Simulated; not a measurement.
**SnS₂: field gradients at two levels of theory**

Cell: a COD entry, ions relaxed with PBE at fixed cell.

```cif
data_structure
_symmetry_space_group_name_H-M 'P 1'
_symmetry_Int_Tables_number 1
_cell_length_a 3.6050
_cell_length_b 3.6050
_cell_length_c 5.4600
_cell_angle_alpha 90.000
_cell_angle_beta 90.000
_cell_angle_gamma 120.000
_cell_volume 61.45
loop_
_atom_site_label
_atom_site_type_symbol
_atom_site_fract_x
_atom_site_fract_y
_atom_site_fract_z
_atom_site_occupancy
Sn1 Sn 0.00000 0.00000 0.00000 1
S2 S 0.66667 0.33333 0.72870 1
S3 S 0.33333 0.66667 0.27130 1
```

Atom numbers follow the list; atoms alike are taken as one site, whose name carries the number of the first.

First run. Level of theory: DFT, PBE, plane waves and PAW, scalar-relativistic, 420 eV cutoff, Γ-centred 14×14×8 k-points, Fermi–Dirac smearing 0.02 eV.

```csv
site,atom,V_zz (10²¹ V/m²),η
Sn,1,0.77,0.00
S,2,-3.40,0.00
```

Second run. The same atoms and settings, except that the functional is PBEsol.

Question: What does the second run give?

Answer: 

```json
{"site": "Sn", "atom": "1", "V_zz": "0.81", "η": "0.00", "change of V_zz": "+0.04"}
{"site": "S", "atom": "2", "V_zz": "-3.39", "η": "0.00", "change of V_zz": "+0.01"}
```

The largest change of V_zz is on Sn, from 0.77 to 0.81. In per cent, |V_zz| changes by +4 on Sn, 0 on S (all sites that start above 0.5).

Without spin–orbit coupling (the program notes it for Sn) the gradients can shift by some per cent, and by up to a factor of two, as the program warns.
For the first run: At this cell the PBE pressure is 7 GPa, so with PBE the cell would grow if it were relaxed.

Of two timed runs behind this (inputs of 3 atoms), the shorter needed 7 s of wall time and the longer 19 s, on one thread of Intel Xeon 6975P-C (Granite Rapids). Launch command: `dft run input.yaml --threads 1 --pin off --max-ram 3072MiB --backend cpu --events-out ev --progress --plain --runs-dir out`. The hosts were shared with other jobs. The program was a development build.
